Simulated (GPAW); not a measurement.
The system is FeSi2 (Linzhiite).

```
Fe Si
1.0
     2.68400    0.00000    0.00000
     0.00000    2.68400    0.00000
     0.00000    0.00000    5.12800
Fe Si
1 2
Direct
  0.00000 0.00000 0.00000
  0.50000 0.50000 0.73000
  0.50000 0.50000 0.27000
```

- Program: GPAW 26.7.0
- Task: relaxation of cell and atoms
- Functional: PBEsol
- Dispersion: D3
- Potentials or basis: PAW data sets generated in the run's folder for this functional
- Cutoff: 600 eV
- Basis: pw
- k mesh: 7 × 7 × 4
- Occupations: fermi-dirac, width 0.05 eV
- Spin: collinear spin, ferromagnetic start
- Starting moments: [3.0, 0.0, 0.0] μB

At the start: pressure -2.9 GPa; volume 12.31 Å³/atom.

Question: Where does the relaxation end?

Answer: Over 5 steps the energy falls by 4.4 meV/atom and the volume is 12.11 Å³/atom (-1.7 %); space group P4/mmm (No. 123, to 0.05 Å); moment 0.11 μB per cell.

Step by step:
```tsv
step	energy change (eV)	largest force (eV/Å)	pressure (GPa)	volume (Å³)
1	0.0000	0.4331	-2.87	36.94
2	-0.0066	0.2504	-2.50	36.83
3	-0.0122	0.1067	-1.14	36.51
4	-0.0127	0.0703	-0.79	36.46
5	-0.0131	0.0001	0.01	36.33
```

Final structure:
```
Fe Si
1.0
     2.67346    0.00000    0.00000
     0.00000    2.67346    0.00000
     0.00000    0.00000    5.08305
Fe Si
1 2
Direct
  0.00000 0.00000 0.00000
  0.50000 0.50000 0.72708
  0.50000 0.50000 0.27292
```

Caveat: each step starts from the last one's moments, so a moment once lost doesn't come back; the real-space grid changes only in steps as the cell moves; pairwise dispersion overbinds metals, which lowers pressure and volume.

Run time: the PBEsol+D3 cell relaxation behind this (3 atoms in its input) needed 4.4 min of wall time on one thread of Intel Xeon at 2.5 GHz (Skylake/Cascade Lake). The host was shared with other jobs, which can slow a run.
